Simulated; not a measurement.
Orbital-resolved density of states of AgI

```yaml
crystal:
  lattice:
    - [0.00000, 3.03350, 3.03350]
    - [3.03350, 0.00000, 3.03350]
    - [3.03350, 3.03350, 0.00000]
  atoms:
    - { symbol: Ag, position: [0.00000, 0.00000, 0.00000] }
    - { symbol: I, position: [0.50000, 0.50000, 0.50000] }
```

Atoms are numbered in the order listed.

The cell is COD entry 1509386, as deposited and not checked against the literature; nothing was relaxed.

Spin–orbit coupling is left out, though it moves levels of the heavy atoms by tenths of an eV or more.

Computed with DFT, PBEsol, all-electron LAPW, scalar-relativistic.

Numerical set-up: a Γ-centred 8×8×8 k mesh, Fermi–Dirac smearing of 0.02 eV, basis error target 0.25 meV/atom, no spin polarisation.

States per eV for one atom of each kind, in 0.4 eV bins named by their centres, from the valence-band top, projected on a minimal set of Löwdin-orthogonalised atomic shells; orbitals are real harmonics on the Cartesian axes, equal curves share a column, and empty bins are left out, as is all above 5.6 eV, near the top of the computed bands.

Ag1 4d:

```
# E all dz2=dx2-y2 dxz=dyz=dxy
-12.8 0.01 0.00 0.00
-12.4 0.08 0.04 0.00
-5.2 0.04 0.00 0.01
-4.8 0.48 0.10 0.09
-4.4 0.75 0.24 0.09
-4.0 4.21 1.58 0.35
-3.6 2.56 0.57 0.47
-3.2 8.27 0.71 2.29
-2.8 4.05 0.28 1.16
-2.4 1.61 0.33 0.32
-2.0 0.65 0.20 0.09
-1.6 0.65 0.23 0.06
-1.2 0.53 0.22 0.03
-0.8 0.46 0.21 0.01
-0.4 0.44 0.21 0.01
0.0 0.10 0.05 0.00
2.4 0.01 0.00 0.00
2.8 0.01 0.01 0.00
3.2 0.02 0.01 0.00
3.6 0.01 0.00 0.00
```

I2 5p:

```
# E all pz=px=py
-12.4 0.01 0.00
-5.2 0.13 0.04
-4.8 1.11 0.37
-4.4 1.43 0.48
-4.0 2.48 0.83
-3.6 0.75 0.25
-3.2 0.18 0.06
-2.8 0.48 0.16
-2.4 0.96 0.32
-2.0 0.90 0.30
-1.6 1.32 0.44
-1.2 1.33 0.44
-0.8 1.09 0.36
-0.4 1.06 0.35
0.0 0.24 0.08
1.2 0.02 0.01
1.6 0.04 0.01
2.0 0.07 0.02
2.4 0.11 0.04
2.8 0.20 0.07
3.2 0.26 0.09
3.6 0.22 0.07
4.0 0.01 0.00
4.4 0.03 0.01
4.8 0.07 0.02
5.2 0.06 0.02
```

Ag1 5s:

```
# E all
-13.2 0.01
-12.8 0.17
-12.4 0.10
-5.2 0.05
-4.8 0.32
-4.4 0.24
-4.0 0.04
-3.6 0.01
-3.2 0.01
-2.8 0.18
-2.4 0.20
-2.0 0.07
-1.6 0.06
-1.2 0.04
-0.8 0.02
-0.4 0.01
0.8 0.03
1.2 0.12
1.6 0.18
2.0 0.25
2.4 0.33
2.8 0.52
3.2 0.60
3.6 0.52
4.0 0.01
4.4 0.05
4.8 0.13
5.2 0.10
```

I2 5s:

```
# E all
-13.2 0.04
-12.8 1.03
-12.4 3.55
-4.8 0.01
-4.4 0.01
-4.0 0.02
-3.6 0.01
-3.2 0.02
-2.8 0.03
-2.4 0.06
-2.0 0.02
-1.6 0.01
-1.2 0.01
-0.8 0.01
1.6 0.01
2.0 0.02
2.4 0.02
2.8 0.03
3.2 0.04
3.6 0.03
```

Timing: the run behind this (2 atoms in its input) needed 18 s on one thread of Arm Neoverse V2, with a peak memory of 0.35 GiB. Launch command: `dft run input.yaml --threads 1 --pin off --max-ram 3072MiB --backend cpu --events-out ev --progress --plain --runs-dir out`. The host was shared, and the program was a development build.
